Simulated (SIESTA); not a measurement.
The system is HgSe.

```
Hg Se
1.0
     0.00000    2.90461    2.90461
     2.90461    0.00000    2.90461
     2.90461    2.90461    0.00000
Hg Se
1 1
Direct
  0.00000 0.00000 0.00000
  0.50000 0.50000 0.50000
```

Measurements of this composition are mostly on another form, of space group No. 216.

* Program: SIESTA 5.4.2
* Task: single point
* Functional: PBE
* Potentials or basis: PseudoDojo 0.4 standard (PBE files)
* Basis: DZP (energy shift 0.002 Ry)
* Grid cutoff: 800 Ry
* Energy shift: 0.002 Ry
* k mesh: 8 × 8 × 8
* Occupations: fermi-dirac, width 0.05 eV
* Spin: no spin polarisation

On this cell: pressure -0.5 GPa; largest force zero by symmetry; band gap on the k mesh none (metal or under the smearing width).

The same run follows on a disturbed copy (atoms moved at random, drawn with an rms of 0.05 Å):

```xyz
2
Lattice="0.0000 2.9046 2.9046 2.9046 0.0000 2.9046 2.9046 2.9046 0.0000" Properties=species:S:1:pos:R:3 pbc="T T T"
Hg    0.0509   -0.0034   -0.0198
Se    2.9273    2.9340    2.8847
```

Question: What changes?

Answer: The energy (extrapolated to zero smearing) moves by +0.7 meV/atom; pressure -0.4 GPa; largest force 0.069 eV/Å; band gap on the k mesh none (metal or under the smearing width).

Forces in eV/Å, atoms in the order of the input:
```
Hg  -0.044  0.053  0.000
Se   0.044 -0.053  0.001
```

Caveats: semicore shells carry a single zeta, which can move pressures by several GPa and volumes by a few percent; the valence orbitals were made in a potential fitted to the semicore shell under them, which widens gaps by tenths of an eV or more; the basis of atomic orbitals isn't converged, which shifts pressures, moduli and gaps.

Of two timed runs behind this (PBE single point; inputs of 2 atoms), the shorter took 25 s of wall time and the longer 30 s, on one thread of Arm Neoverse V1. Launch command of the longer: `siesta < HgSe.fdf > HgSe.out 2>&1`. The hosts were shared with other jobs.
